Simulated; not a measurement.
# ScCuO2: the cost of one run

Computed, not measured: unnamed code, DFT, r2SCAN, with U_eff = 5.72 eV on Cu d, no spin polarisation, plane waves, PAW.

The COD cell was measured well above room temperature, so it is larger than a cold one.

## Step 1: The cell

It takes space group P6_3/mmc (No. 194, hexagonal). The conventional cell has a = 3.241 Å, b = 3.241 Å, c = 11.442 Å, α = 90.00°, β = 90.00°, γ = 120.00°. Around Cu (site symmetry -6m2) lie 2 O at 1.83 Å. Sc (site symmetry -3m) has 6 O at 2.13 to 2.14 Å as nearest neighbours. O (site symmetry 3m) has 1 Cu at 1.83 Å and 3 Sc at 2.13 to 2.14 Å as nearest neighbours.

Structure file:

```
Cu Sc O
1.0
     3.24111    0.00000    0.00000
    -1.62055    2.80689    0.00000
     0.00000    0.00000   11.44210
Cu Sc O
2 2 4
Direct
  0.33330 0.66670 0.25000
  0.66660 0.33330 0.75000
  0.00000 0.00000 0.00000
  0.00000 0.00000 0.50000
  0.33330 0.66670 0.08984
  0.66660 0.33330 0.58984
  0.33330 0.66670 0.41016
  0.66670 0.33340 0.91016
```

It starts from an earlier solution of the starting cell (checkpoint.read).

## Step 2: The walk to rest

input.yaml

```yaml
crystal:
  lattice:
    - [3.24110989, 0.0, 0.0]
    - [-1.62055495, 2.80688511, 0.0]
    - [0.0, 0.0, 11.44209856]
  atoms:
    - { symbol: Cu, position: [0.3333, 0.6667, 0.25] }
    - { symbol: Cu, position: [0.6666, 0.3333, 0.75] }
    - { symbol: Sc, position: [0.0, 0.0, 0.0] }
    - { symbol: Sc, position: [0.0, 0.0, 0.5] }
    - { symbol: O, position: [0.3333, 0.6667, 0.08984] }
    - { symbol: O, position: [0.6666, 0.3333, 0.58984] }
    - { symbol: O, position: [0.3333, 0.6667, 0.41016] }
    - { symbol: O, position: [0.6667, 0.3334, 0.91016] }
  symmetry: { tolerance: 0.0003 }
kpoints:
  mp_grid: { grid: [12, 12, 2], shift: [0, 0, 0] }
magnetization:
  spin_polarized: false
scf:
  occupations: { method: fermi_dirac }
  lower_state_search: "off"
hamiltonian:
  pseudopotentials: { kind: paw }
  xc: r2scan
  hubbard:
    projectors: all-electron-ortho-atomic
    sites: [{ species: Cu, l: d, u_eff: 5.72 }]
basis:
  ecutwfc: 500
  fft_grid_basis: typed
relax:
  max_steps: 60
  cell: { p_target: 0.0 }
  f_tol: 0.03
output:
  forces: true
  stress: true
  eigenvalues: true
  bader: true
  populations: true
  elf: true
  write_potential: true
  volumetric_format: npy
  dos:
    e_range: [-12, 8]
    de: 0.05
    projected: { site_lists: { Cu: [Cu], O: [O], Sc: [Sc] } }
checkpoint:
  read: saved_state
```

Started as:

```bash
dft run input.yaml --threads 2 --pin off --max-ram 2560MiB --backend cpu --events-out ev --progress --plain --runs-dir out
```

Q: Estimate wall time and peak memory on 2 threads of Arm Neoverse V1, shared host.

About 2.3 min, with a peak of 0.92 GiB.
